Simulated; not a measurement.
CsBrF₆: the gap against volume

CsBrF₆, R-3, a = 7.888 Å, c = 8.007 Å. The structure is a COD entry; whether it is the stable form wasn't checked. The program: r2SCAN, PAW, 500 eV, Γ-centred 6×6×6 mesh on 8 atoms, Gaussian smearing 0.02 eV; no spin polarisation. Shape and atoms are relaxed at each volume; x = ln(V/V0) with V0 = 17.979 Å³/atom. The gap is read at the mesh points alone.

```tsv
x	gap y (eV)
-0.1278	4.285
-0.0943	4.297
-0.0619	4.308
-0.0305	4.318
0.0000	4.330
0.0296	?
0.0583	4.354
0.0953	4.359
```

Q: Fit a straight line to the other rows, give the volume deformation potential of the gap and its pressure coefficient, and predict the missing gap. B0 = 13.9 GPa.

A: Means x = -0.02299, y = 4.3216; Σ(Δx)² = 0.03877, ΣΔxΔy = 0.01340; the slope is their ratio. y = 4.3295 + 0.34556 x. The slope is the deformation potential a = dE_g/d ln V = 0.35 eV, and dE_g/dP = −a/B0 = -24.9 meV/GPa. At x = 0.0296 the fit asked for gives 4.340 eV. The run gave 4.339 eV, so the fit is 0.001 eV too high, within the rms miss on the fitted rows (0.002 eV).

Spin-orbit coupling is left out, which matters for the bands of heavy elements. Semilocal functionals give gaps under the measured ones; changes of the gap mostly carry over better.

Wall-clock times with 8 atoms in the input, where recorded: r2SCAN cell relaxation, 73 s; r2SCAN fixed-volume relaxation (7 runs), 58 s to 2.2 min each. They ran on 2 threads of Arm Neoverse V1. Each time covers all that its run computed. The hosts were shared, so the times are rough. The program was a development build.
